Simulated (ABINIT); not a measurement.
Crystal: BaSi2.

```
CELL_PARAMETERS angstrom
4.06203 0.00000 0.00000
-2.03101 3.51782 0.00000
0.00000 0.00000 5.40911
ATOMIC_POSITIONS crystal
Ba 0.00000 0.00000 0.00000
Si 0.33333 0.66667 0.43576
Si 0.66667 0.33333 0.56424
```

The cell is a database's computed one.

Base run:

- Program: ABINIT 10.8.3 (patched build)
- Functional: AM05
- Potentials or basis: JTH PAW PBE v2.0
- Cutoff: 408 eV
- k mesh: 8 × 8 × 5
- Occupations: fermi-dirac, width 0.05 eV
- Spin: no spin polarisation

Its results: band gap on the k mesh none (metal or under the smearing width); pressure -1.9 GPa; largest force 0.013 eV/Å.

After a change of settings the same cell gave: band gap on the k mesh none (metal or under the smearing width); pressure 0.6 GPa; largest force 0.121 eV/Å. Which change was it?
A. functional from AM05 to LDA; potentials or basis from JTH PAW PBE v2.0 to PseudoDojo NC SR LDA v0.4 stringent; cutoff from 408 eV to 599 eV
B. functional from AM05 to BLYP
C. functional from AM05 to BP86
D. functional from AM05 to rPW86PBE

C.

Caveats: this set's barium file shifts pressures by 1.5 GPa and gaps by 0.1 eV against other sets; the PAW data sets were made with another functional, which shifts forces and pressure a little; spin-orbit coupling is left out, which moves the levels of the heavy elements.

Run times: 13 timed runs behind this (inputs of 3 atoms) took 8.8 s to 5.4 min of wall time each (median 55 s), on one thread of Arm Neoverse V1 or Intel Xeon 6975P-C (Granite Rapids). For example: PBE single point (2 runs), 8.8 to 27 s each; PBE band structure, 5.4 min. Launch command: `abinit run.abi > log 2>&1`. The times give a sense of scale, and aren't a controlled comparison. The hosts were shared, so the times are rough.
